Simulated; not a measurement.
MnHg (Pm-3m)

Theory: DFT PBE, scalar-relativistic, plane waves, PAW.

Settings: cutoff 420 eV, Γ-centred mesh 12×12×12 on the computed 2-atom cell, Gaussian smearing of 0.10 eV; collinear spin from starting moments 4.3 0 μB.

The structure is relaxed at this level of theory with its symmetry kept. Whether it is the stable form of this composition wasn't checked.

It takes space group Pm-3m (No. 221, cubic). Conventional cell: a = 3.324 Å, b = 3.324 Å, c = 3.324 Å, α = 90.00°, β = 90.00°, γ = 90.00°. Mn (site symmetry m-3m) is surrounded by 8 Hg at 2.88 Å. Around Hg (site symmetry m-3m) lie 8 Mn at 2.88 Å.

```
Volume per atom                                                                       : 18.37 Å³
Formation energy from the elements' standard states (Br, Hg as crystals; uncorrected) : +0.352 eV/atom
Kohn–Sham band gap                                                                    : none (metal)
Density of states at the Fermi level                                                  : 1.52 states/eV per cell
Löwdin character within 0.5 eV of the Fermi level                                     : Mn 3d 71 %, unprojected 17 %
Bader charges (e)                                                                     : Mn (1 in the cell) 0.69, Hg (1 in the cell) -0.69
Total moment                                                                          : 3.94 μB per cell
Site moments (μB; atoms counted from 1 over the whole cell)                           : Mn (atom 1) 3.91
```

Spin-orbit coupling is left out, which matters for the bands of heavy elements. Only parallel moments were tried here.

Only this magnetic start was tried.

Cost: 1 run of about 1.1 core-minutes, on Intel Xeon Processor @ 2.50GHz (Skylake/Cascade Lake) (shared hosts).